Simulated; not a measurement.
## TeH6O6: a ladder of calculations

Cell of run 1: a Materials Project structure (computed, not necessarily an observed phase), atoms as given.

Space group Fmm2 (No. 42); a = 7.7867, b = 8.9067, c = 7.4029 Å.

```
site  Wyckoff  site symmetry       x       y       z
  Te       4a            mm2  0.5000  0.5000  0.9759
  H2       8c            m..  0.5000  0.2568  0.6154
  H3       8d            .m.  0.3165  0.5000  0.6037
  H4       8d            .m.  0.3907  0.5000  0.3422
  O8       4a            mm2  0.5000  0.5000  0.7269
  O9       8c            m..  0.5000  0.2174  0.4911
 O10       8d            .m.  0.2521  0.5000  0.4861
 O11       4a            mm2  0.5000  0.5000  0.2618
```

One atom of each set is listed; the run and its k-mesh use a cell of 13 atoms with edges of 5.79, 5.37, 5.92 Å.

All runs are DFT with the program (plane waves and PAW, scalar-relativistic unless spin–orbit coupling is named, Γ-centred meshes, Fermi–Dirac smearing where given) in this cell.

Run 1: PBE, atoms as given; 420 eV, 5×5×5 k-points, smearing 0.02 eV.
Run 2: r2SCAN, atoms as given; 500 eV, 5×5×5 k-points, smearing 0.02 eV.
Run 3: PBE with spin–orbit coupling, atoms as given; 420 eV, 5×5×5 k-points, smearing 0.02 eV.

```json
{"run": "1", "Te V_zz (η)": "7.24 (0.62)", "O9 V_zz (η)": "-15.45 (0.80)", "O11 V_zz (η)": "-15.85 (0.03)"}
{"run": "2", "Te V_zz (η)": "7.80 (0.54)", "O9 V_zz (η)": "-15.76 (0.80)", "O11 V_zz (η)": "-16.28 (0.03)"}
{"run": "3", "Te V_zz (η)": "?", "O9 V_zz (η)": "?", "O11 V_zz (η)": "?"}
```

V_zz in 10²¹ V/m²; 3 of the 8 sets of like atoms are followed.

**Question.** Estimate the row of run 3.

**Answer.** Te: 7.25 (0.60); O9: -15.47 (0.80); O11: -15.86 (0.03). It lies nearest to run 1, from whose tensors on these sites it differs by 0.07 at most (largest principal value of the difference, on Te). Taken one at a time, the functional (r2SCAN with its higher cutoff) moves the tensors on these sites by up to 0.56 (largest principal value of the change, on Te), spin–orbit coupling by 0.07 (Te).

In run 2 the atoms aren't at the calculated equilibrium (largest force 0.65 eV/Å).

Timing: 3 timed runs behind this (inputs of 13 atoms) needed 27 s to 2.8 min of wall time each, on one thread of Arm Neoverse V1. Launch command: `dft run input.yaml --threads 1 --pin off --max-ram 2560MiB --backend cpu --events-out ev --progress --plain --runs-dir out`. The hosts were shared, and the program was a development build.
